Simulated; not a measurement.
## How much do the gradients of CaAl₂SiO₆ depend on the method?

Cell: a computed structure from the Materials Project (it need not be an observed phase), atoms as given.

```cif
data_CaAl2SiO6
_symmetry_space_group_name_H-M 'Cc'
_symmetry_Int_Tables_number 9
_cell_length_a 9.7516
_cell_length_b 8.7187
_cell_length_c 5.3247
_cell_angle_alpha 90.000
_cell_angle_beta 106.029
_cell_angle_gamma 90.000
loop_
_atom_site_label
_atom_site_type_symbol
_atom_site_symmetry_multiplicity
_atom_site_Wyckoff_symbol
_atom_site_fract_x
_atom_site_fract_y
_atom_site_fract_z
Ca Ca 4 a 0.4900 0.1866 0.2409
Al3 Al 4 a 0.2888 0.9017 0.2085
Al5 Al 4 a 0.5008 0.5903 0.2613
Si Si 4 a 0.7147 0.9041 0.2837
O9 O 4 a 0.0985 0.9266 0.1229
O10 O 4 a 0.3658 0.7237 0.3201
O11 O 4 a 0.3646 0.9748 0.9724
O12 O 4 a 0.8895 0.9104 0.3750
O13 O 4 a 0.6327 0.7431 0.2025
O14 O 4 a 0.6546 0.9886 0.5130
```

One atom of each set is listed; the run and its k-mesh use a cell of 20 atoms with edges of 6.54, 6.54, 5.32 Å.

First run. Method: Kohn–Sham DFT, PBE, plane waves and PAW, scalar-relativistic, 420 eV cutoff, Γ-centred 4×4×5 k-points, Fermi–Dirac smearing 0.02 eV.

```tsv
site	V_zz (10²¹ V/m²)	η
Ca	3.83	0.44
Al3	-1.13	0.97
Al5	-2.24	0.82
Si	-3.96	0.29
O9	-3.93	0.44
O10	4.68	0.25
O11	2.03	0.78
O12	5.80	0.54
O13	7.33	0.25
O14	8.95	0.15
```

Second run. The same atoms and settings, except that the functional is r2SCAN and the cutoff is 500 eV.

Problem. Given the first result, estimate the second.

Solution. 

| site | V_zz | η | change of V_zz |
| --- | --- | --- | --- |
| Ca | 3.94 | 0.44 | +0.11 |
| Al3 | -1.12 | 0.97 | +0.01 |
| Al5 | -2.22 | 0.81 | +0.02 |
| Si | -3.99 | 0.30 | -0.03 |
| O9 | -3.90 | 0.44 | +0.03 |
| O10 | 4.64 | 0.21 | -0.04 |
| O11 | 1.94 | 0.83 | -0.09 |
| O12 | 5.83 | 0.55 | +0.03 |
| O13 | 7.32 | 0.24 | -0.01 |
| O14 | 8.97 | 0.17 | +0.02 |

The largest change of V_zz is on Ca, from 3.83 to 3.94. In per cent, |V_zz| changes by +3 on Ca, -1 on Al, +1 on Si, -4 to +1 on O (all sites that start above 0.5).

For the second run: At this cell the r2SCAN pressure is -6 GPa, so with r2SCAN the cell would shrink if it were relaxed. The entry's cell may itself be off. The largest force is 0.4 eV/Å, so the atoms aren't at the calculated equilibrium and relaxing them would move these values. With these PAW files V_zz is typically within 2 to 3 % of all-electron values, but misses above 10 % occur on Al.

Time and hardware: of two timed runs behind this (inputs of 20 atoms), the shorter took 53 s of wall time and the longer 1.7 min, on one thread of Intel Xeon Platinum 8259CL (Skylake/Cascade Lake). Launch command: `dft run input.yaml --threads 1 --pin off --max-ram 2560MiB --backend cpu --events-out ev --progress --plain --runs-dir out`. The hosts were shared, so the times are rough. The program was a development build.
